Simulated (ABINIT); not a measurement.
The system is WO3.

```
W O
1.0
     3.80620    0.00000    0.00000
     0.00000    3.80620    0.00000
     0.00000    0.00000    3.80620
W O
1 3
Direct
  0.00000 0.00000 0.00000
  0.50000 0.00000 0.00000
  0.00000 0.50000 0.00000
  0.00000 0.00000 0.50000
```

The cell comes from a database or a generator and needn't be the stable form of this composition.

Program: ABINIT 10.8.3 (patched build). Alike in all runs: task band structure; no spin polarisation; cell as given; k mesh 7 × 7 × 7; smearing fermi-dirac 0.05 eV. Hardware: 1 thread of Intel(R) Xeon(R) Platinum 8488C (Sapphire Rapids), on a shared host.

**Question.** Order these runs on this cell by their wall time, lowest first.
A. level TB-mBJ; potentials or basis JTH PAW LDA v2.0; cutoff (eV) 762; fine-grid cutoff 1360.57 eV
B. level r2SCAN; potentials or basis JTH PAW PBE v2.0; cutoff (eV) 762; fine-grid cutoff 1360.57 eV
C. level PBEsol; potentials or basis JTH PAW PBE v2.0; cutoff (eV) 626; fine-grid cutoff 1224.51 eV

**Answer.** C (72 s), B (240 s), A (970 s).

Caveats: the atomic spheres overlap.
